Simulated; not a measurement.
## AlPd: do energies and stresses tell the same story?

Computed with DFT PBE, scalar-relativistic, plane waves, PAW.

Plane waves to 420 eV, a k mesh through Γ of 8×8×8 on the computed 8-atom cell and Gaussian smearing (0.10 eV); no spin polarisation.

Relaxed cell: P2_13, a = 4.905 Å, b = 4.905 Å, c = 4.905 Å, α = 90.00°, β = 90.00°, γ = 90.00°, 8 atoms in the primitive cell. Whether it is the stable form of this composition wasn't checked.

Energies at zero smearing and pressures from the stress tensor, at volumes with shape and atoms relaxed:
| V (Å³/atom) | E − E(first) (meV/atom) | P (GPa) |
| --- | --- | --- |
| 12.983 | 0.00 | 25.86 |
| 13.426 | -59.67 | 17.63 |
| 13.869 | -98.46 | 10.68 |
| 14.311 | -119.64 | 4.87 |
| 14.754 | -126.08 | -0.04 |
| 15.196 | -120.12 | -4.14 |
| 15.639 | -103.79 | -7.56 |
| 16.229 | -68.84 | -11.23 |

Q: Check P = −dE/dV between neighbouring volumes, and get the bulk modulus from the pressures alone.

A: With 1 eV/Å³ = 160.2 GPa:
```csv
middle V (Å³/atom),−ΔE/ΔV (GPa),mean P (GPa)
13.205,21.601,21.747
13.647,14.039,14.157
14.090,7.668,7.779
14.533,2.331,2.415
14.975,-2.158,-2.090
15.418,-5.911,-5.850
15.934,-9.488,-9.399
```

The two differ by 0.15 GPa at most. The mean of two end pressures misses the average over a step by about ΔV² P″/12, up to 0.12 GPa here; with that taken off 0.03 GPa remains. The stress is the derivative of the free energy, not of the energy at zero smearing, and with free energies 0.01 GPa remains. Around V = 14.754 Å³/atom, the two neighbours give B = −V ΔP/ΔV = 14.754 × 9.01 / 0.885 = 150.2 GPa, against B0 = 148.9 GPa from the Birch–Murnaghan fit of the energies.

Cost: 9 runs of about 11 core-minutes in all, on Arm Neoverse V2 (shared hosts).